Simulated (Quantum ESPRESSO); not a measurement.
Input of a Quantum ESPRESSO 7.5 run:

scf.in

```
&CONTROL
  calculation = 'scf'
  prefix = 'pwscf'
  outdir = './tmp'
  pseudo_dir = './pseudo'
/
&SYSTEM
  ibrav = 0
  nat = 2
  ntyp = 2
  ecutwfc = 82
  nbnd = 15
  occupations = 'smearing'
  smearing = 'fd'
  degauss = 0.00367493
  force_symmorphic = .true.
/
&ELECTRONS
  conv_thr = 4d-10
  electron_maxstep = 120
  mixing_beta = 0.5
/
ATOMIC_SPECIES
Ta   180.9479 Ta.upf
C     12.0110 C.upf
CELL_PARAMETERS angstrom
   0.0000000000    2.2230000000    2.2230000000
   2.2230000000    0.0000000000    2.2230000000
   2.2230000000    2.2230000000    0.0000000000
ATOMIC_POSITIONS crystal
Ta     0.0000000000    0.0000000000    0.0000000000
C      0.5000000000    0.5000000000    0.5000000000
K_POINTS automatic
10 10 10 0 0 0
```

File nscf.in:

```
&CONTROL
  calculation = 'nscf'
  prefix = 'pwscf'
  outdir = './tmp'
  pseudo_dir = './pseudo'
/
&SYSTEM
  ibrav = 0
  nat = 2
  ntyp = 2
  ecutwfc = 82
  nbnd = 109
  occupations = 'smearing'
  smearing = 'fd'
  degauss = 0.00367493
  force_symmorphic = .true.
/
&ELECTRONS
  conv_thr = 1d-08
  diago_full_acc = .true.
  diago_thr_init = 1d-06
/
ATOMIC_SPECIES
Ta   180.9479 Ta.upf
C     12.0110 C.upf
CELL_PARAMETERS angstrom
   0.0000000000    2.2230000000    2.2230000000
   2.2230000000    0.0000000000    2.2230000000
   2.2230000000    2.2230000000    0.0000000000
ATOMIC_POSITIONS crystal
Ta     0.0000000000    0.0000000000    0.0000000000
C      0.5000000000    0.5000000000    0.5000000000
K_POINTS automatic
4 4 4 0 0 0
```

Potentials or basis: PseudoDojo 0.4.1 SR PBE standard.

Run with:

```console
$ OMP_NUM_THREADS=1 pw.x -in scf.in > scf.out
$ OMP_NUM_THREADS=1 pw.x -in nscf.in > nscf.out
```

Q: What does it give for the band gap on the k mesh, mean-field level?

A: None (metal or under the smearing width).

Caveat: the k mesh is coarse (spacing up to 0.61 Å⁻¹), so the values aren't converged. The run has no spin-orbit coupling, so splittings on Ta are missing.

A run of the PBE single point behind this (2 atoms in its input) took 43 s on one thread of Arm Neoverse V1. The host was shared with other jobs.
